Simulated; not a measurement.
Input and command of a calculation (plane waves; scalar-relativistic PAW potentials unless the input names others):

```yaml
crystal:
  lattice:
    - [3.8106171006, 1.2e-09, 0.0001242483]
    - [-1.9053085493, 3.3000912138, -0.0001242483]
    - [1.9054214263, -1.1000955734, 3.3284059704]
  atoms:
    - { symbol: Be, position: [-0.0028294728, 0.0028294728, 0.0084775926] }
    - { symbol: Te, position: [0.7528294728, 0.2471705272, 0.7415224074] }
  symmetry: { detect: false }
basis:
  ecutwfc: 500
kpoints:
  mp_grid: { grid: [9, 9, 8] }
hamiltonian:
  xc: r2scan
scf:
  occupations: { method: gaussian, width: 0.02 }
output:
  forces: true
  eigenvalues: true
  stress: true
```

```bash
dft run input.yaml --threads 2 --pin off --max-ram 5120MiB --backend cpu --events-out ev --progress --plain --runs-dir out
```

Abridged log:
```
Pseudopotentials: kind: paw
Pseudopotential: Be, paw, valence charge 2, recommended cutoff 500 eV (meta_gga)
Pseudopotential: Te, paw, valence charge 16, recommended cutoff 500 eV (meta_gga)
Functional definition: r2SCAN
Crystal: 2 atoms, lattice volume = 41.855 Å³
Basis set: ecut = 500 eV, 1039 PW (Γ), exchange–correlation on 120×120×120 points (64 copies of the dense FFT grid, shifted against one another)
Bands: 13, of which v1, the nominal top of the filled ones, is band 9 counted from 1 (8 counted from 0)
Symmetry: 1 space group operations
k-points: 325 of 648 (time reversal used)
Initial density: superposition of atomic densities (neutral atoms: chi_scale 0, normalization atom), corrected by the library's trained network
Initial wavefunctions: pseudopotential atomic-orbital guess
Functional: x = r2scan, c = r2scan; τ floored in thin density (d = 2e-4 eV/Å³)
SCF iter   1: F=—  HF=-7088.950173 eV  |F-HF|=—  |Δ(HF+E_count)|=         —  Δρ=3.62e-3  dr2=8.32e-3  dr2_τ=2.06e-2  ethr=1.77e-3  ⟨swp⟩=6.4  Hψ=27517  notcnv=0
SCF iter   2: F=—  HF=-7088.986733 eV  |F-HF|=—  |Δ(HF+E_count)|=   3.66e-2  Δρ=1.76e-3  dr2=9.46e-4  dr2_τ=2.91e-5  ethr=4.62e-5  ⟨swp⟩=3.0  Hψ=10698  notcnv=0
SCF iter   3: F=—  HF=-7088.987363 eV  |F-HF|=—  |Δ(HF+E_count)|=   6.30e-4  Δρ=5.88e-4  dr2=9.21e-5  dr2_τ=3.06e-6  ethr=5.25e-6  ⟨swp⟩=2.1  Hψ=8207  notcnv=0
SCF iter   4: F=—  HF=-7088.987423 eV  |F-HF|=—  |Δ(HF+E_count)|=   6.02e-5  Δρ=1.35e-4  dr2=4.06e-6  dr2_τ=1.35e-7  ethr=5.12e-7  ⟨swp⟩=2.0  Hψ=5525  notcnv=0
SCF iter   5: F=—  HF=-7088.987426 eV  |F-HF|=—  |Δ(HF+E_count)|=   2.72e-6  Δρ=2.89e-5  dr2=1.95e-7  dr2_τ=8.44e-9  ethr=2.25e-8  ⟨swp⟩=2.0  Hψ=5372  notcnv=0
SCF iter   6: F=-7088.987426 eV  HF=-7088.987426 eV  |F-HF|=6.11e-9  |Δ(HF+E_count)|=   3.02e-7  Δρ=6.78e-6  dr2=1.67e-8  dr2_τ=8.22e-10  ethr=5.56e-10  ⟨swp⟩=6.4  Hψ=20810  notcnv=0
SCF 1 converged in 6 iterations: F = -7088.987426 eV  dr2 = 1.67e-8
SCF converged after 6 iterations
Free energy (F): -7088.987426 eV
Harris-Foulkes:  -7088.987426 eV  (|F-HF|=6.11e-9)
Internal energy: -7088.987426 eV  (E = F + TS)
E sigma→0 (E₀):  -7088.987426 eV
Fermi energy:    9.335161 eV
--- Forces (eV/Å), atoms counted from 1 ---
  atom   1  Be    -0.00001204     0.00000660    -0.00153114
  atom   2  Te     0.00001226    -0.00000676     0.00145353
--- Stress (GPa, compression-positive) ---
        8.297404       0.000965       0.000474
        0.000965       8.298515      -0.000273
        0.000474      -0.000275      -0.018482
  P = ⅓ Tr σ = 5.5258 GPa (55.258 kbar)
```

Apart from outputs, empty bands and the relaxation, which only the reference makes, the input differs from a reference run on usual settings in crystal.symmetry: not typed → {"detect": false}. The reference, at the same geometry, ended its own course with pressure 5.53 GPa, largest force 0.002 eV/Å, gap on the mesh 1.84 eV. This run converged in 6 SCF iterations with an energy at zero smearing within 0.01 meV/atom of the reference's, pressure 5.53 GPa, largest force 0.002 eV/Å, gap on the mesh 1.84 eV.

Time: 12 s on 2 threads of Intel(R) Xeon(R) 6975P-C (Granite Rapids), with other jobs on the host, peak memory 0.69 GiB.